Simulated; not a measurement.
LaN: equation of state with r2SCAN

LaN:

```
La N
1.0
     4.13622    0.00000    0.00000
    -2.06811    3.58207    0.00000
     0.00000    0.00000    5.92259
La N
2 2
Direct
  0.66667 0.33333 0.49755
  0.33333 0.66667 0.99755
  0.66667 0.33333 0.91245
  0.33333 0.66667 0.41245
```

The cell comes from a database or a generator and needn't be the stable form of this composition.

* Program: an electronic-structure code
* Task: equation of state
* Functional: r2SCAN
* Potentials or basis: built-in PAW
* Cutoff: 500 eV
* Density cutoff: 2000 eV
* k mesh: 8 × 8 × 5
* Occupations: fermi-dirac, width 0.05 eV
* Spin: no spin polarisation

```yaml
Equilibrium_volume: 21.98 Å³/atom
Bulk_modulus_at_fixed_shape_and_positions: 98 GPa
Pressure_derivative_of_the_bulk_modulus: 3.9
```

Energy against volume, from the lowest point:
```tsv
volume (Å³/atom)	energy (meV/atom)
20.621	28.51
21.060	12.61
21.499	3.31
21.938	0.00
22.376	2.12
22.815	9.18
23.254	20.72
```

All runs of the series together: 66 s on 2 threads of Arm Neoverse V1 (shared host).

Caveat: the magnetic or orbital state may not be the lowest; the cell was scaled at fixed shape and fractional positions, which overstates the stiffness of a crystal with free parameters, most of all of layers and chains; the PAW data sets were made with another functional, which shifts forces and pressure a little. The run has no spin-orbit coupling, so splittings on La are missing.
